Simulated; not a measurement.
## Lattice dynamics at Γ of K2Se (Fm-3m)

Perturbation theory with PBEsol in a plane-wave code on the PBEsol cell, ground state and force constants on a 6×6×6 mesh. Spin-unpolarised throughout; all numbers are computed.

Space group Fm-3m (No. 225), cubic; conventional cell a = 7.604 Å, 36.65 Å³ an atom. Around K lie 4 Se at 3.29 Å; around Se lie 8 K at 3.29 Å.

```
K Se
1.0
     0.00000    3.80221    3.80221
     3.80221    0.00000    3.80221
     3.80221    3.80221    0.00000
K Se
2 1
Direct
  0.25000 0.25000 0.25000
  0.75000 0.75000 0.75000
  0.00000 0.00000 0.00000
```

Optical modes without the longitudinal term:
```csv
ω (cm⁻¹),degeneracy,"IR intensity, summed over the level ((D/Å)²/amu)"
121,3,0.00
122,3,6.39
```

The zone-centre optical frequencies run from 121 to 122 cm⁻¹, none imaginary (the rest of the zone wasn't tested). With the long-range field the highest mode reaches 165 cm⁻¹. Of the real levels 1 is infrared active, the strongest at 122 cm⁻¹.

The electronic dielectric tensor ε∞ is 3.36 in all directions. With the ions relaxed, ε⁰ is 6.1 in all directions. Born charges, averaged over directions: K +0.95, Se -1.90 e.

With one polar mode in a cubic crystal the Lyddane-Sachs-Teller relation applies: (ω_LO/ω_TO)² = (165.1/122.3)² = 1.823, and ε⁰/ε∞ = 6.121/3.358 = 1.823. The refractive index √ε∞ is 1.83.

For comparison, on the r2SCAN cell the mean ε∞ is 3.07 with r2SCAN (ground state on 6×6×6; least gap 2.54 eV), 3.30 with PBE (ground state on 6×6×6; least gap 2.15 eV).

Spin-orbit coupling is left out.

Run times: 8 timed runs behind this took 2.2 to 67 s of wall time each (median 6.1 s), on 2 threads of AMD EPYC 7R13 (Zen 3). For example: PBE band structure (3 atoms), 2.2 s; r2SCAN single point (3 atoms), 3.4 s; PBEsol relaxation (3 atoms), 3.5 s; PBE relaxation (3 atoms), 3.6 s; r2SCAN relaxation (3 atoms), 8.6 s; PBEsol phonon run, 33 s. Each time covers all that its run computed. The hosts were shared, and the program was a development build.
